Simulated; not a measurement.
## Zr: equation of state with r2SCAN

Crystal: Zr.

```
Zr
1.0
    -1.81000    1.81000    1.81000
     1.81000   -1.81000    1.81000
     1.81000    1.81000   -1.81000
Zr
1
Direct
  0.00000 0.00000 0.00000
```

This isn't the form of Zr at room conditions, which is hcp.

| Item | Value |
| --- | --- |
| Program | unnamed code |
| Task | equation of state |
| Functional | r2SCAN |
| Potentials or basis | all-electron LAPW, scalar-relativistic |
| Basis error allowed | 0.001 eV/atom |
| k mesh | 10 × 10 × 10 |
| Occupations | fermi-dirac, width 0.05 eV |
| Spin | no spin polarisation |

```
Equilibrium volume : 22.92 Å³/atom (rough: see the caveat)
Bulk modulus       : 82 GPa (rough)
```

Energy against volume, from the lowest point:
| volume (Å³/atom) | energy (meV/atom) |
| --- | --- |
| 22.296 | 4.17 |
| 22.770 | 0.00 |
| 23.245 | 0.96 |
| 23.719 | 6.76 |
| 24.193 | 17.15 |
| 24.668 | 31.83 |
| 25.142 | 50.52 |

All runs of the series together: 37 s on 1 thread of Intel(R) Xeon(R) Platinum 8259CL CPU @ 2.50GHz (Skylake/Cascade Lake) (shared host).

Caveat: the fit is doubtful: noisy points or a state that changes with volume.
